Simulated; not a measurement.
# AgPdF6, a database entry at a rescaled volume

```
CELL_PARAMETERS angstrom
5.00295 0.00000 0.00000
-2.60094 4.34584 0.00000
-2.25711 -1.27203 9.59245
ATOMIC_POSITIONS crystal
F 0.41670 0.35990 0.13370
F 0.58330 0.64010 0.86630
F 0.54870 0.02990 0.36400
F 0.45130 0.97010 0.63600
Ag 0.00000 0.50000 0.50000
F 0.87820 0.75330 0.36440
F 0.12180 0.24670 0.63560
Ag 0.00000 0.00000 0.00000
F 0.24900 0.42700 0.36790
F 0.75100 0.57300 0.63210
F 0.71530 0.97850 0.13230
F 0.28470 0.02150 0.86770
F 0.10810 0.65460 0.13750
F 0.89190 0.34540 0.86250
Pd 0.48395 0.70029 0.25005
Pd 0.51605 0.29971 0.74995
```

Method: r2SCAN, no spin polarisation; PAW, plane waves to 500 eV, 4×4×2 (shifted by 0.5, 0, 0.5 steps) mesh, fermi-dirac occupations (width 0.1 eV), atoms fixed.

**Question.** Where is the largest force?

**Answer.** The largest is on F13 (and as large on other atoms): 0.84 eV/Å, components (-0.69, 0.00, -0.47). It makes 178° with the line to a nearest neighbour, Pd15 at 1.86 Å, pointing away from it.

**Question.** Is it stable against the elements?

**Answer.** -1.38 eV an atom against the elements' usual phases (free molecules for gases, crystals otherwise, with no correction for O₂ or N₂), so it is bound against them; other compounds may still compete. Relaxing would lower it.

**Question.** What do density and ELF say about some of the short contacts?

**Answer.** F–Pd at 1.85 Å: least valence density 1.03 e/Å³ and ELF 0.24 there. Ag–F at 2.06 Å: least valence density 0.58 e/Å³ and ELF 0.12 there. These are pseudo-fields; inside the PAW spheres they differ from the all-electron ones.

**Question.** What happens at the Fermi level?

**Answer.** It is a metal on this mesh, though the bands barely overlap, with about 8 states/eV a cell as the mean within 0.25 eV of the Fermi level, mostly Ag d (47 %) and F p (40 %).

Origin: a database entry at a rescaled volume. Caveats: many states at the Fermi level without spin polarisation, so a magnetic state may lie lower; the k mesh is coarse if the cell is a metal.

The run behind this (16 atoms in its input) needed 73 s (wall time) on one thread (processor not recorded). The program was a development build.
